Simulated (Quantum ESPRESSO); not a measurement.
BaO:

```xyz
2
Lattice="0.0000 2.7500 2.7500 2.7500 0.0000 2.7500 2.7500 2.7500 0.0000" Properties=species:S:1:pos:R:3 pbc="T T T"
Ba    0.0000    0.0000    0.0000
O     2.7500    2.7500    2.7500
```

* Program: Quantum ESPRESSO 7.5
* Task: phonons
* Functional: PBEsol
* Potentials or basis: GBRV 1.5 PBEsol
* Cutoff: 612 eV
* Density cutoff: 4898 eV
* k mesh: 4 × 4 × 4, shifted
* Occupations: fermi-dirac, width 0.05 eV
* Spin: no spin polarisation
* Mixing beta: 0.5
* Most SCF iterations: 120
* SCF threshold: 4e-10 Ry

The first run showed a gap, so the response started from a second, tighter run with fixed occupations.

**Question.** Which optical modes does the crystal have at the zone centre, and which show in infrared and Raman spectra?

**Answer.** The optical modes are T1u. Infrared active: T1u. None is Raman active.

Optical modes at Γ, degenerate ones joined, polar ones without the macroscopic field:
| cm⁻¹ | components | symmetry | active in | IR intensity, summed ((D/Å)²/amu) |
| --- | --- | --- | --- | --- |
| 102 | 3 | T1u | IR | 37.21 |

Zone-centre frequencies without and with the macroscopic field along z (cm⁻¹):
|  | optical modes in rising order |
| --- | --- |
| without | 102 102 102 |
| with the field | 102 102 400 |

Born effective charge tensors (e):
atom 1, Ba
```
2.79 0.00 0.00
0.00 2.79 0.00
0.00 0.00 2.79
```
atom 2, O
```
-2.76  0.00  0.00
 0.00 -2.76  0.00
 0.00  0.00 -2.76
```

Electronic dielectric tensor:
```
4.25 0.00 0.00
0.00 4.25 0.00
0.00 0.00 4.25
```

Static dielectric tensor, electrons and zone-centre modes:
```
64.87  0.00  0.00
 0.00 64.87  0.00
 0.00  0.00 64.87
```

The PBEsol phonon run behind this needed 95 s of wall time on one thread of Arm Neoverse V1. The host was shared with other jobs, which can slow a run.
